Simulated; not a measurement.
The system is NiPt.

```
CELL_PARAMETERS angstrom
2.70994 0.00000 0.00000
0.00000 2.70994 0.00000
0.00000 0.00000 3.57832
ATOMIC_POSITIONS crystal
Pt 0.00000 0.00000 0.00000
Ni 0.50000 0.50000 0.50000
```

The cell comes from a database or a generator and needn't be the stable form of this composition.

Base run:

- Program: an electronic-structure code
- Functional: PBEsol
- Potentials or basis: all-electron LAPW, scalar-relativistic
- Cutoff: 291 eV
- Density cutoff: 1165 eV
- Basis error allowed: 0.001 eV/atom
- k mesh: 10 × 10 × 8
- Occupations: fermi-dirac, width 0.05 eV
- Spin: collinear spin, ferromagnetic start
- Starting moments: [0.0, 1.0] μB

Its results: band gap on the k mesh none (metal or under the smearing width); pressure -5.4 GPa.

The run is repeated on the same cell with these changes: spin from collinear spin, ferromagnetic start to no spin polarisation. What comes out?

Band gap on the k mesh none (metal or under the smearing width); pressure -7.2 GPa.

Not every run made on this cell is shown here.

Timing: of two timed runs behind this (PBEsol single point; inputs of 2 atoms), the shorter took 28 s of wall time and the longer 72 s, on 2 threads of Intel Xeon Platinum 8259CL (Skylake/Cascade Lake). The hosts were shared, so the times are rough. The program was a development build.
